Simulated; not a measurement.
Calculated ¹⁷O NMR of the central transition for LiGa5O8

Cell: a Materials Project structure (computed, not necessarily an observed phase), taken as it stands.

Space group Pmna (No. 53); a = 5.8677, b = 5.7745, c = 8.1897 Å.

| site | Wyckoff | site symmetry | x | y | z |
| --- | --- | --- | --- | --- | --- |
| Li | 2c | 2/m.. | 0.5000 | 0.5000 | 0.0000 |
| Ga3 | 4h | m.. | 0.0000 | 0.7567 | 0.1164 |
| Ga4 | 2b | 2/m.. | 0.0000 | 0.0000 | 0.5000 |
| Ga5 | 4g | .2. | 0.7500 | 0.2695 | 0.2500 |
| O13 | 4h | m.. | 0.0000 | 0.9810 | 0.7432 |
| O14 | 8i | 1 | 0.7377 | 0.2407 | 0.0116 |
| O15 | 4h | m.. | 0.5000 | 0.4910 | 0.2542 |

One atom of each set is listed.

Level of theory: DFT, PBE, plane waves and PAW, scalar-relativistic, 420 eV cutoff, Γ-centred 4×4×3 k-points, Fermi–Dirac smearing 0.02 eV.

¹⁷O has I = 5/2 and Q = -25.58 mb (Pyykkö 2018); at 7.05 T its Larmor frequency is ν₀ = 40.7 MHz. Only the quadrupole interaction is simulated: positions count from each site's isotropic chemical shift, and shift anisotropy, dipolar and J coupling are left out.

Q: Give C_Q, η, the quadrupolar product P_Q = |C_Q|(1 + η²/3)^½, the second-order isotropic shift and the breadth of the pattern (static powder) for each O site.

A: 

| site | first shell | C_Q (MHz) | η | P_Q (MHz) | δ_QIS (ppm) | breadth (kHz) |
| --- | --- | --- | --- | --- | --- | --- |
| O13 | 4 Ga at 1.90–2.06 Å; also 1 Ga at 3.32 Å | -3.51 | 0.10 | 3.51 | -44.7 | 10.3 |
| O14 | 3 Ga at 1.86–1.97 Å, 1 Li at 2.05 Å | 4.84 | 0.89 | 5.44 | -107 | 32.6 |
| O15 | 3 Ga at 1.86–1.95 Å, 1 Li at 2.08 Å | 4.79 | 0.81 | 5.29 | -101 | 30.7 |

δ_QIS = −(ν_Q²/30ν₀²)[I(I+1) − 3/4](1 + η²/3) × 10⁶ ppm with ν_Q = 3|C_Q|/[2I(2I−1)]; it falls as 1/B₀² in ppm, and the breadth as 1/B₀ in kHz.

At O13 V_zz points along its shortest bond, to Ga (within 1°).

At this cell the PBE pressure is 7 GPa, so with PBE the cell would grow if it were relaxed. The entry's cell may itself be off.

Hardware: 1 thread of Arm Neoverse V1 (aarch64; 8 cores open to the job, memory cap 2.5 GiB, no GPU), a shared host with a load of 0.4 a core. Wall time 78 s, CPU time 78 s, peak memory 0.91 GiB.
